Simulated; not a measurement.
Crystal: AlIr.

```xyz
2
Lattice="2.9946 0.0000 0.0000 0.0000 2.9946 0.0000 0.0000 0.0000 2.9946" Properties=species:S:1:pos:R:3 pbc="T T T"
Ir    1.4973    1.4973    1.4973
Al    0.0000    0.0000    0.0000
```

The cell comes from a database or a generator and needn't be the stable form of this composition.

```yaml
Program: an electronic-structure code
Task: relaxation of cell and atoms
Functional: BLYP
Potentials_or_basis: built-in PAW
Cutoff: "420 eV (not typed: the program's choice for these potentials)"
k_mesh: 9 × 9 × 9
Occupations: fermi-dirac, width 0.05 eV
Spin: no spin polarisation
```

At the start: volume 13.43 Å³/atom.

Task: Where does the relaxation end?

Result: It ends after 5 steps and the volume is 14.20 Å³/atom (+5.7 %); space group Pm-3m (No. 221, to 0.05 Å).

The path:
| step | energy change (eV) | largest force (eV/Å) | volume (Å³) |
| --- | --- | --- | --- |
| 1 | 0.0000 | 0.0000 | 26.85 |
| 2 | -0.0507 | 0.0000 | 29.00 |
| 3 | -0.0587 | 0.0000 | 28.46 |
| 4 | -0.0588 | 0.0000 | 28.40 |
| 5 | -0.0596 | 0.0000 | 28.40 |

Final structure:
```xyz
2
Lattice="3.0509 0.0000 0.0000 0.0000 3.0509 0.0000 0.0000 0.0000 3.0509" Properties=species:S:1:pos:R:3 pbc="T T T"
Ir    1.5254    1.5254    1.5254
Al    0.0000    0.0000    0.0000
```

Caveat: the plane-wave basis is chosen anew once the cell has moved, so the energies of steps on either side of that aren't comparable; the PAW data sets come from PBE, with cores solved anew for the run's functional, which leaves a small shift of forces and pressure.

Time and hardware: the BLYP cell relaxation behind this (2 atoms in its input) needed 2.8 s on 2 threads of AMD EPYC 7R13 (Zen 3), with a peak memory of 0.35 GiB. Launch command: `dft run input.yaml --threads 2 --pin off --max-ram 5632MiB --backend cpu --events-out ev --progress --plain --runs-dir out`. The host was shared with other jobs. The program was a development build.
